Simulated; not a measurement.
The cell is COD entry 1509386, as deposited and not checked against the literature; nothing was relaxed.

Input and log of a run on AgI: DFT, PBEsol, all-electron LAPW, scalar-relativistic.

Command: `dft run input.yaml --threads 1 --pin off --max-ram 3072MiB --backend cpu --events-out ev --progress --plain --runs-dir out` The run took 27 s on 1 thread of Arm Neoverse V2, on a shared host, peak memory 0.35 GiB.

```yaml
crystal:
  lattice:
    - [0.0, 3.0335, 3.0335]
    - [3.0335, 0.0, 3.0335]
    - [3.0335, 3.0335, 0.0]
  atoms:
    - { symbol: Ag, position: [0.0, 0.0, 0.0] }
    - { symbol: I, position: [0.5, 0.5, 0.5] }
kpoints:
  mp_grid: { grid: [8, 8, 8] }
  band_path:
    path:
      - [0.0, 0.0, 0.0]
      - [0.5, 0.0, 0.5]
      - [0.625, 0.25, 0.625]
      - [0.375, 0.375, 0.75]
      - [0.0, 0.0, 0.0]
      - [0.5, 0.5, 0.5]
      - [0.5, 0.25, 0.75]
      - [0.5, 0.0, 0.5]
    npoints: 14
scf:
  occupations: { method: fermi_dirac, width: 0.01 }
hamiltonian:
  xc: pbesol
  pseudopotentials: { kind: all_electron, lapw: { basis_error: 0.00025 } }
output:
  forces: true
  stress: true
  eigenvalues: true
  fatbands: true
  populations: true
  dos: { projected: true, de: 0.2, e_range: [-14, 8] }
```

Output:

```
Ag: projections on atomic orbitals take those of the free atom 1s2 2s2 2p6 3s2 3p6 3d10 4s2 4p6 4d10 5s1, of charge +0.00 (hamiltonian.pseudopotentials.projection_atoms)
I: projections on atomic orbitals take those of the free atom 1s2 2s2 2p6 3s2 3p6 3d10 4s2 4p6 4d10 5s2 5p5, of charge +0.00 (hamiltonian.pseudopotentials.projection_atoms)
LAPW: plane waves up to 7.919 Å⁻¹, error target 2.5e-4 eV per atom; small_component_spin mean_spin; Ag in spheres of 1.540 Å, 19 of its electrons in bands, Dirac shells []; I in spheres of 1.493 Å, 25 of its electrons in bands, Dirac shells []
Engine: dft
Pseudopotentials: kind: all_electron
Pseudopotential: Ag, LAPW, valence charge 19, Koelling and Harmon's equation, gaussian nucleus
Pseudopotential: I, LAPW, valence charge 25, Koelling and Harmon's equation, gaussian nucleus
Functional definition: PBEsol
  exchange = pbesol_x
  correlation = pbesol_c
Crystal: 2 atoms, lattice volume = 55.829 Å³
Basis set: ecut = 238.93826538703703 eV, 459 PW (Γ), exchange–correlation at level 2
Bands: 27, of which v1, the nominal top of the filled ones, is band 22 counted from 1 (21 counted from 0)
Symmetry: 48 space group operations
Space group: Fm-3m (ITA 225), of the structure as read, at distance tolerance 3.8e-5 Å
k-points: 29 of 512
Non-local potential: Ag, projectors of the file, none
Non-local potential: I, projectors of the file, none
Initial density: superposition of atomic densities (chi_scale 0.1, normalization cell, long waves kept (reshape's long-wave potential 0.00 eV rms))
Initial wavefunctions: plane waves of lowest kinetic energy (no species holds an atomic orbital)
Functional: x = pbesol(κ = 0.804, μ = 0.12345679012345678), c = pbesol(β = 0.046)
iter 1 solved again at ethr=2.50e-4 eV; its pass at ethr=1.00e-1 eV (dr2=1.10e-1 eV) is discarded
SCF iter   1: F=—  HF=-338149.676025 eV  |F-HF|=—  |Δ(HF+E_count)|=         —  Δρ=1.02e-2  dr2=1.11e-1  ethr=2.50e-4  ⟨swp⟩=3.0  Hψ=5220  notcnv=0
preconditioner: auto → none  [insulator: Δε(μ)=0.477 eV  Ē_g=10.097 eV  σ=0.010 eV  W_gap=1.00  n_scr=14 (ndim 8)  ℏωp=21.1 eV  f_vac=0.073  D(μ)=0.00/eV (n_scr^D=0)  ε∞_Penn≈5.4]
iter 2 solved again at ethr=1.16e-5 eV; its pass at ethr=2.50e-4 eV (dr2=5.10e-3 eV) is discarded
SCF iter   2: F=—  HF=-338149.606885 eV  |F-HF|=—  |Δ(HF+E_count)|=   6.91e-2  Δρ=2.87e-3  dr2=5.11e-3  ethr=1.16e-5  ⟨swp⟩=2.0  Hψ=4234  notcnv=0
SCF iter   3: F=—  HF=-338149.572945 eV  |F-HF|=—  |Δ(HF+E_count)|=   3.39e-2  Δρ=2.15e-3  dr2=2.43e-3  ethr=1.16e-5  ⟨swp⟩=3.0  Hψ=2612  notcnv=0
SCF iter   4: F=—  HF=-338149.572344 eV  |F-HF|=—  |Δ(HF+E_count)|=   6.01e-4  Δρ=4.85e-4  dr2=9.49e-5  ethr=5.52e-6  ⟨swp⟩=2.0  Hψ=2404  notcnv=0
SCF iter   5: F=—  HF=-338149.572384 eV  |F-HF|=—  |Δ(HF+E_count)|=   3.98e-5  Δρ=5.96e-5  dr2=1.65e-6  ethr=2.16e-7  ⟨swp⟩=2.0  Hψ=2262  notcnv=0
SCF iter   6: F=—  HF=-338149.572384 eV  |F-HF|=—  |Δ(HF+E_count)|=   4.07e-7  Δρ=1.12e-5  dr2=8.76e-8  ethr=3.76e-9  ⟨swp⟩=2.2  Hψ=2269  notcnv=0
SCF iter   7: F=-338149.572384 eV  HF=-338149.572384 eV  |F-HF|=1.80e-9  |Δ(HF+E_count)|=   5.06e-9  Δρ=1.27e-6  dr2=7.05e-10  ethr=1.99e-10  ⟨swp⟩=2.7  Hψ=2298  notcnv=0
SCF 1 converged in 7 iterations: F = -338149.572384 eV  dr2 = 7.05e-10
NSCF: frozen V_eff on 99 k-points
SCF converged after 7 iterations
Free energy (F): -338149.572384 eV
Harris-Foulkes:  -338149.572384 eV  (|F-HF|=1.80e-9)
Internal energy: -338149.572384 eV  (E = F + TS)
E sigma→0 (E₀):  -338149.572384 eV
Fermi energy:    11.406279 eV
--- Per-component energies (eV) ---
  E_band       = -1617.463666
  E_kinetic    = 356004.618239
  E_xc         = -8856.264192
  E_electrostatic = -685297.926431  (all electrons and nuclei)
  E_smearing   = -0.000000  (= −TS)
  E_closure    = 0.000000  (closes the sum)
  E_atoms      = -338144.261270  (free atoms, spherical and without spin; not in F)
  Σ components = -338149.572384   (vs F -338149.572384, Δ=0.00e0)
  Basis errors (estimates in eV, not in F): energy 9.9e-5 per atom: plane waves 8.9e-5 (4.8e-5 summed), levels above the bands 0.0e0, relativity 3.1e-9, radial functions 9.7e-6, core shells 7.6e-8; eigenvalues (radial functions only) 5.8e-7; not estimated: angular momenta, meshes, grids; target (lapw.basis_error) 2.5e-4; muffin-tin radii Ag 1.540 Å, I 1.493 Å
--- Forces (eV/Å), atoms counted from 1 ---
  atom   1  Ag     0.00000000     0.00000000    -0.00000000
  atom   2  I      0.00000000    -0.00000000     0.00000000
  max |Σ_I F_I| component: 1.48e-30 eV/Å
--- Stress (GPa, compression-positive) ---
       -1.701313       0.000000      -0.000000
        0.000000      -1.701313       0.000000
       -0.000000       0.000000      -1.701313
  P = ⅓ Tr σ = -1.7013 GPa (-17.013 kbar)
--- Band table (eV; the first three rows and the last of 29) ---
  k-point 0: bands = ["-163.6940", "-110.7579", "-110.7579", "-110.7579", "-79.4283", "-42.9703", "-42.9703", "-42.9703", "-33.6700", "-33.6700", "-33.6686", "-33.6686", "-33.6686", "-1.9938", "7.8160", "7.8160", "7.8629", "7.8629", "7.8629", "9.7301", "9.7301", "9.7301", "12.0403", "19.2615", "19.2615", "19.2615", "20.1072"]
  k-point 1: bands = ["-163.6940", "-110.7579", "-110.7579", "-110.7579", "-79.4283", "-42.9704", "-42.9703", "-42.9703", "-33.6700", "-33.6700", "-33.6686", "-33.6685", "-33.6685", "-1.9119", "7.6221", "7.6221", "7.7340", "7.8914", "7.8914", "9.0050", "9.9873", "9.9873", "12.9486", "18.0989", "18.8913", "18.8913", "20.0126"]
  k-point 2: bands = ["-163.6940", "-110.7579", "-110.7579", "-110.7579", "-79.4283", "-42.9706", "-42.9704", "-42.9704", "-33.6699", "-33.6699", "-33.6685", "-33.6684", "-33.6684", "-1.6998", "7.0367", "7.2640", "7.2640", "7.9722", "7.9722", "8.4667", "10.5028", "10.5028", "14.1295", "17.1336", "17.6790", "17.6790", "19.9776"]
  k-point 28: bands = ["-163.6940", "-110.7579", "-110.7579", "-110.7579", "-79.4283", "-42.9707", "-42.9707", "-42.9706", "-33.6701", "-33.6697", "-33.6683", "-33.6683", "-33.6679", "-1.2551", "6.8835", "7.1817", "7.1817", "8.1816", "8.2698", "8.4768", "8.4768", "9.0827", "14.2286", "16.9986", "18.0406", "18.0406", "22.4157"]
--- Löwdin populations: 2 sites ---
  site symbol       q [e]
     0     Ag     46.5582
     1      I     53.3292
  spilling = 0.001126 (of n_electrons = 100.000000)
```
